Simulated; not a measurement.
Wanted: an ASE script for a run.

```
Task                : relaxation of cell and atoms
Functional          : exchange-only PBE
Potentials or basis : built-in PAW
Cutoff              : 420 eV
Density cutoff      : 1680 eV
k mesh              : 7 × 7 × 7
Occupations         : fixed
Spin                : no spin polarisation
Driver              : chain
```

The structure of MgTe lies in MgTe.cif:

```cif
data_MgTe
_cell_length_a 4.57073657
_cell_length_b 4.57073657
_cell_length_c 4.57073657
_cell_angle_alpha 60.00000000
_cell_angle_beta 60.00000000
_cell_angle_gamma 60.00000000
_space_group_name_H-M_alt 'P1'
_space_group_name_Hall 'P 1'
_space_group_IT_number 1
loop_
_space_group_symop_operation_xyz
'x,y,z'
loop_
_atom_site_label
_atom_site_type_symbol
_atom_site_symmetry_multiplicity
_atom_site_Wyckoff_symbol
_atom_site_fract_x
_atom_site_fract_y
_atom_site_fract_z
_atom_site_occupancy
Te1 Te 1 a 0.2500000000 0.2500000000 0.2500000000 1
Mg1 Mg 1 a 0.0000000000 0.0000000000 0.0000000000 1
```

The cell comes from a database or a generator and needn't be the stable form of this composition.

One way to write it, as run:

run.py

```python
import json

import ase.io
import numpy as np

import dft as az

atoms = ase.io.read("MgTe.cif")
atoms.info.pop("occupancy", None)

calculation = (
    az.Crystal.from_ase(atoms)
    .calculation()
    .kpoints(7, 7, 7)
    .functional(exchange="pbe", correlation="none")
    .pseudopotentials(kind="paw")
    .occupations(method="fixed")
    .relax(force_tolerance=0.01, max_steps=40, cell=True, stress_tolerance=0.05)
    .forces()
    .stress()
)
outcome = calculation.run(threads=2, events_out="events.jsonl")

report = outcome.report
for line in open("events.jsonl"):
    event = json.loads(line)
    if event["event"] == "scf_iter":
        d = event["data"]
        print(f"SCF {d['iter']:3d}  HF = {d['harris_foulkes_ev']:.6f} eV  dr2 = {d['dr2_ev']:.2e} eV")
    elif event["event"] in ("relax_step", "md_step"):
        d = event["data"]
        print(f"{event['event']} {d['step']:3d}  E = {d['lagrangian_ev']:.6f} eV")
np.set_printoptions(precision=5, suppress=True, linewidth=110)
print("converged:", report["converged"], "after", report["n_iterations"], "iterations")
print(f"free energy {report['free_energy_ev']:.6f} eV, Fermi level {report['fermi_energy_ev']:.4f} eV")
for key in ("band_edges_ev", "magnetization_mub", "site_moments_mub", "site_moments_nc_mub", "forces_ev_ang",
                "stress_gpa"):
    if report.get(key) is not None:
        print(key, np.array(report[key]), sep="\n")
```

Potentials or basis: built-in PAW.

The run is started by

```console
$ python run.py
```

Results of the run:

The relaxed volume is 39.01 Å³/atom, the relaxed cell is a = 4.796 Å, b = 4.796 Å, c = 4.796 Å, α = 60.00°, β = 60.00°, γ = 60.00° and the space group after relaxing (to 0.05 Å) is F-43m (No. 216). The energy gained by relaxing is 71.8 meV/atom, the ionic steps are 4 and the pressure after relaxing is 0.0 GPa. The band gap on the k mesh is 1.88 eV.

Caveat: the potentials were made for another functional, which shifts forces and pressure; the volume moved by over 15 %; odd divisions of the mesh miss points on the zone boundary, where band edges often lie, so the gap on the mesh can be too wide; spin-orbit coupling is left out, which moves the levels of the heavy elements.

Run time: 5.2 s on 2 threads of Arm Neoverse V1 (shared host), peak memory 0.47 GiB.
